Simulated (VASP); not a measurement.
The system is SiRh.

```
Si Rh
1.0
     5.54853    0.00000    0.00000
     0.00000    3.08801    0.00000
     0.00000    0.00000    6.38820
Si Rh
4 4
Direct
  0.18388 0.25000 0.44357
  0.81612 0.75000 0.55643
  0.68388 0.25000 0.05643
  0.31612 0.75000 0.94357
  0.00210 0.25000 0.79725
  0.99790 0.75000 0.20275
  0.50210 0.25000 0.70275
  0.49790 0.75000 0.29725
```

The cell comes from a database or a generator and needn't be the stable form of this composition.

- Program: VASP 6.6.1
- Task: relaxation of cell and atoms
- Functional: PBE
- Potentials or basis: VASP PAW PBE potentials, release 64 (Si, Rh_pv)
- Cutoff: 600 eV
- k mesh: 6 × 12 × 6
- Occupations: gaussian, width 0.1 eV
- Spin: no spin polarisation

At the start: pressure 3.7 GPa; volume 13.68 Å³/atom.

Q: How do energy, volume and symmetry change on relaxing?

A: Over 11 steps the energy falls by 2.7 meV/atom and the volume is 13.91 Å³/atom (+1.7 %); space group Pnma (No. 62, to 0.05 Å).

The path:
```csv
step,energy change (eV),largest force (eV/Å),pressure (GPa),volume (Å³)
1,0.0000,0.1043,3.71,109.45
2,0.0420,0.1430,-5.83,114.54
3,-0.0213,0.0441,-0.02,111.28
4,-0.0213,0.0438,0.05,111.25
5,-0.0216,0.0199,0.05,111.26
6,-0.0217,0.0132,0.05,111.27
7,-0.0217,0.0143,0.06,111.28
8,-0.0217,0.0129,0.06,111.28
9,-0.0217,0.0056,-0.09,111.36
10,-0.0218,0.0076,-0.05,111.33
11,-0.0218,0.0044,0.02,111.30
```

Final structure:
```yaml
crystal:
  lattice:
    - [5.58278, 0.00000, 0.00000]
    - [0.00000, 3.10522, 0.00000]
    - [0.00000, 0.00000, 6.42042]
  atoms:
    - { symbol: Si, position: [0.18462, 0.25000, 0.44347] }
    - { symbol: Si, position: [0.81538, 0.75000, 0.55653] }
    - { symbol: Si, position: [0.68462, 0.25000, 0.05653] }
    - { symbol: Si, position: [0.31538, 0.75000, 0.94347] }
    - { symbol: Rh, position: [0.00250, 0.25000, 0.79745] }
    - { symbol: Rh, position: [0.99750, 0.75000, 0.20255] }
    - { symbol: Rh, position: [0.50250, 0.25000, 0.70255] }
    - { symbol: Rh, position: [0.49750, 0.75000, 0.29745] }
```

Cost: the PBE cell relaxation behind this (8 atoms in its input) took 54 min of wall time on one MPI rank of Intel Xeon Platinum 8259CL (Skylake/Cascade Lake). The command was `mpirun -np 1 vasp_std > vasp.out`. The host was shared with other jobs.
